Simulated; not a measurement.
NiO2:

```xyz
3
Lattice="2.4377 -1.4070 0.0000 2.4377 1.4070 0.0000 -1.6073 0.0000 4.5253" Properties=species:S:1:pos:R:3 pbc="T T T"
Ni    0.0000    0.0000    0.0000
O     0.0413    0.0000    3.4800
O     3.2268    0.0000    1.0453
```

Base run:

| Property | Result |
| --- | --- |
| Program | unnamed code |
| Functional | r2SCAN |
| Potentials or basis | all-electron LAPW, scalar-relativistic |
| Cutoff | 417 eV (chosen from the basis error) |
| Basis error allowed | 0.002 eV/atom |
| k mesh | 11 × 11 × 6 |
| Occupations | fermi-dirac, width 0.05 eV |
| Spin | collinear spin, ferromagnetic start |
| Starting moments | [1.0, 0.0, 0.0] μB |

Its results: band gap on the k mesh 1.14 eV, indirect (least direct gap 1.30 eV); pressure -18.4 GPa; net moment 0.00 μB per cell; largest force 2.221 eV/Å.

Question: After a change of settings the same cell gave: band gap on the k mesh 0.68 eV, indirect (least direct gap 0.83 eV); pressure -17.4 GPa; net moment 0.00 μB per cell; largest force 2.122 eV/Å. Which change was it?
A. functional from r2SCAN to PBEsol
B. functional from r2SCAN to LDA
C. functional from r2SCAN to PBE

Answer: A.

r2SCAN gives the wider gap, since meta-GGAs in the generalised Kohn-Sham scheme recover part of the derivative discontinuity.

Caveats: forces of over 1 eV/Å show positions far from the minimum, so gaps and moduli don't describe the material at rest; the starting moments weren't kept.

Wall time of the runs with 3 atoms in the input: LDA band structure, 73 s; PBE band structure, 73 s; PBEsol band structure, 73 s; r2SCAN band structure, 98 s. They ran on 4 threads of Intel Xeon at 2.7 GHz. The times give a sense of scale, and aren't a controlled comparison. The hosts were shared, so the times are rough. The program was a development build.
